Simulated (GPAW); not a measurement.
Runs of GPAW 26.7.0 on BN. It takes space group P6_3/mmc (No. 194, hexagonal). Conventional cell: a = 2.498 Å, b = 2.498 Å, c = 6.636 Å, α = 90.00°, β = 90.00°, γ = 120.00°. N (site symmetry -6m2) has 3 B at 1.44 Å as nearest neighbours. B (site symmetry -6m2) has 3 N at 1.44 Å as nearest neighbours. 

```tsv
task	level	potentials or basis	cell	optimizer	fmax	max steps	target pressure	band path	gap on the mesh (eV)	pressure (GPa)	relaxed volume (Å³/atom)	largest force (eV/Å)
relaxation of cell and atoms	PBE	GPAW PAW data sets (gpaw-data 1.2.1), pw	relaxed	FIRE	0.02 eV/Å	60	-	-	4.50	-0.1	(a)	0.01
relaxation of cell and atoms	PBE+D3(BJ)	GPAW PAW data sets (gpaw-data 1.2.1), pw	relaxed to 2 GPa	LBFGS	0.05 eV/Å	60	2 GPa	-	4.31	1.8	-	0.01
relaxation of cell and atoms	SCAN+D4	GPAW PAW data sets (gpaw-data 1.2.1), pw	relaxed to -1 GPa	BFGS	0.05 eV/Å	40	-1 GPa	-	4.94	-1.6	-	0.01
relaxation of cell and atoms	revPBE+D3	the program's PAW data sets (release 1.2.1) made for this functional, pw	relaxed	LBFGS	0.02 eV/Å	60	-	-	4.44	0.0	(b)	0.01
relaxation of cell and atoms	PBE+D4	GPAW PAW data sets (gpaw-data 1.2.1), pw	relaxed	LBFGS	0.01 eV/Å	60	-	-	4.39	-0.1	8.68	0.01
band structure	RPBE	the program's PAW data sets (release 1.2.1) made for this functional, pw	as given	-	-	-	-	GMKGALHA,LM,KH	(c)	8.3	-	-
```

Alike in all rows: no spin polarisation; k mesh 9 × 9 × 3; cutoff (eV) 800; smearing fermi-dirac 0.05 eV.

Q: Fill in the values left out.

A: (a) 9.93; (b) 8.70; (c) 4.53.

Caveats: the real-space grid changes only in steps as the cell moves (some runs); an odd mesh through Γ misses points on the zone boundary, where band edges often lie (some runs); this functional lacks dispersion, which binds the layers, so the pressure and a relaxed spacing across them are unreliable (some runs); the volume moved by +11 % from the deposited cell, more than functionals usually miss (some runs); the relaxation stopped at its first step, so nothing moved (some runs); the PAW data sets were made with another functional, which shifts forces and pressure a little (some runs); the mesh misses the band edges, which the band path finds closer together (some runs).

Wall time of the runs with 4 atoms in the input: RPBE band structure, 53 s; SCAN+D4 cell relaxation, 81 s; PBE+D3(BJ) cell relaxation, 2.1 min; revPBE+D3 cell relaxation, 2.7 min; PBE+D4 cell relaxation, 5.4 min; PBE cell relaxation, 11 min. They ran on one thread of Arm Neoverse V1. Each time covers all that its run computed. The hosts were shared with other jobs.
